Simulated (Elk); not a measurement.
# Bi2Te3: changing the functional

```
Bi Te
1.0
     2.19300    1.26613   10.16567
    -2.19300    1.26613   10.16567
     0.00000   -2.53226   10.16567
Bi Te
2 3
Direct
  0.60000 0.60000 0.60000
  0.40000 0.40000 0.40000
  0.79050 0.79050 0.79050
  0.20950 0.20950 0.20950
  0.00000 0.00000 0.00000
```

Kept alike: task band structure; k mesh 7 × 7 × 7; occupations fermi-dirac, width 0.05 eV; no spin polarisation. Program: Elk, all-electron APW+lo. The mesh is that of the run's cell of 5 atoms. No spin-orbit coupling.

```csv
functional,band gap (eV)
LDA,0.201
PBE,0.281
PBEsol,0.229
TB-mBJ,0.560
```

Spin-orbit coupling, left out here, moves the band edges of heavy atoms and can close or invert small gaps. Gaps are the smaller of the mesh's and the band path's.

Problem. What does the functional change here?

Solution. The band gap runs from 0.201 (LDA) to 0.560 eV (TB-mBJ). From PBE: LDA -0.080; PBEsol -0.052; TB-mBJ +0.279. Measured: 0.17 eV (arxiv:2412.10539); nearest LDA, 0.031 eV off. The runs are for a static lattice.

Wall time of the runs with 5 atoms in the input: LDA band structure, 72 s; PBE band structure, 78 s; PBEsol band structure, 80 s; TB-mBJ band structure, 19 min. They ran on 8 threads of Intel Xeon 6975P-C (Granite Rapids). The times give a sense of scale, and aren't a controlled comparison. The hosts were shared with other jobs.
